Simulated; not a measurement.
Starting structure of a cell relaxation (symmetry kept):

```xyz
6
Lattice="-1.9935 1.9935 7.6550 1.9935 -1.9935 7.6550 1.9935 1.9935 -7.6550" Properties=species:S:1:pos:R:3 pbc="T T T"
Y     0.0000    0.0000    4.9940
Y     0.0000    0.0000   10.3160
Ti    0.0000    1.9935    0.0000
Ti    1.9935    0.0000    0.0000
Ge    0.0000    0.0000    1.8720
Ge    0.0000    0.0000   13.4380
```

Computed with an electronic-structure code, DFT PBEsol, scalar-relativistic, plane waves, PAW.

Settings: cutoff 420 eV, Γ-centred mesh 12×12×12 on the computed 6-atom cell, Gaussian smearing of 0.10 eV; no spin polarisation.

Q: What does it relax to?

A: The volume increases by 0.03 Å³/atom to 20.31 Å³/atom, and the energy changes by under 0.1 meV/atom. Final structure:
```cif
data_structure
_symmetry_space_group_name_H-M 'I4/mmm'
_symmetry_Int_Tables_number 139
_cell_length_a 3.9903
_cell_length_b 3.9903
_cell_length_c 15.3074
_cell_angle_alpha 90.000
_cell_angle_beta 90.000
_cell_angle_gamma 90.000
_cell_volume 243.74
loop_
_atom_site_label
_atom_site_type_symbol
_atom_site_symmetry_multiplicity
_atom_site_Wyckoff_symbol
_atom_site_fract_x
_atom_site_fract_y
_atom_site_fract_z
_atom_site_occupancy
Y1 Y 4 e 0.00000 0.00000 0.32598 1
Ti1 Ti 4 c 0.00000 0.50000 0.00000 1
Ge1 Ge 4 e 0.00000 0.00000 0.12220 1
```

Spin polarisation was left out, and a magnetic state may lie lower.

Run time: a run of the PBEsol cell relaxation behind this (6 atoms in its input) took 3.8 min on one thread of Arm Neoverse V2, with a peak memory of 0.88 GiB. The command was `dft run input.yaml --threads 1 --pin off --max-ram 2560MiB --backend cpu --events-out ev --progress --plain --runs-dir out`. The host was shared, so the time is rough. The program was a development build.
